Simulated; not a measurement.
La on a Bi site in BiClO, calculated

Computed with a plane-wave PAW code (scalar-relativistic, PAW set soft_2): PBE, no spin polarisation, 420 eV cutoff, k-mesh 2×2×2 shifted by half a step.

The relaxed host crystal (Kohn–Sham gap 2.62 eV):

```
Bi Cl O
1.0
     3.91047    0.00000    0.00000
     0.00000    3.91047    0.00000
     0.00000    0.00000    8.12225
Bi Cl O
2 2 2
Cartesian
  0.0000 1.9552 6.8444
  1.9552 0.0000 1.2779
  1.9552 0.0000 5.4525
  0.0000 1.9552 2.6697
  0.0000 0.0000 0.0000
  1.9552 1.9552 0.0000
```

Supercell of 24 atoms, rows of the matrix [[0,2,0],[2,0,0],[0,0,-1]] times the cell vectors; La on a Bi site at (0.000, 0.500, 0.843) in fractions of the cell above. Atoms are relaxed at the host's cell. The cell loses 1 of its 8 Bi, so this is a heavily doped crystal.

Task: How does the lattice relax around the defect, and where do the electrons go?

Result: Distances from the La atom (Å), by shell of the perfect crystal:

```
shell  perfect crystal  relaxed, charge 0
  4 O             2.34               2.47
 4 Cl             3.10               2.98
 4 Bi             3.77               3.88
```

| charge | gap of the cell on the mesh (eV) | carriers |
| --- | --- | --- |
| 0 | 3.83 | none in the bands |

On this mesh the host's own supercell has a gap of 3.77 eV.

Formation energy of the neutral defect: -5.74 eV, taking atoms from and to the elements' standard states (no corrections for gases), so it belongs to those chemical potentials alone.

A negative value doesn't mean that the atoms enter by themselves: with the elements as reservoirs, compounds of them would form first.

Caveats: semilocal functionals make gaps too small, which shifts levels too; small supercell, so energies and levels can be off by tenths of an eV; the atoms kept the symmetry of the start, so a distorted state could lie lower.

Lanthanum substitutes for bismuth as an isovalent ion: La³⁺ replaces Bi³⁺, so the neutral cell needs no compensating charge and has no carriers in the bands. The relaxation is a shift rather than a uniform expansion. La–O lengthens from 2.34 to 2.47 Å while La–Cl shortens from 3.10 to 2.98 Å, so La moves away from the oxide sheet towards the chloride layer. Since the two ions are similar in size, the cause is probably the loss of the Bi 6s² lone pair, which faces the chloride side, and of the directional Bi–O covalency; La bonds more ionically and evenly.

The gap of 3.83 eV should be compared with 3.77 eV for the host on the same mesh, not with 2.62 eV, and so gives no evidence of appreciable widening. The strongly negative formation energy mainly reflects how much more electropositive La metal is than Bi. Because the mesh evidently misses the host's band extrema, a change in the fundamental gap remains undetermined.

Time and hardware: 5 of the runs behind this needed 2.6 to 53 s of wall time each (median 19 s), on 8 threads of Arm Neoverse N1. Of these: PBE single point (24 atoms), 2.6 s; PBE relaxation (24 atoms), 19 s; PBE cell relaxation (6 atoms), 35 s; PBE phonon run, 53 s. Launch command: `dft run input.yaml --threads 8 --pin off --max-ram 14336MiB --backend cpu --events-out ev --progress --plain --runs-dir out`. Each time covers all that its run computed. The machines were shared, and the program was a development build.
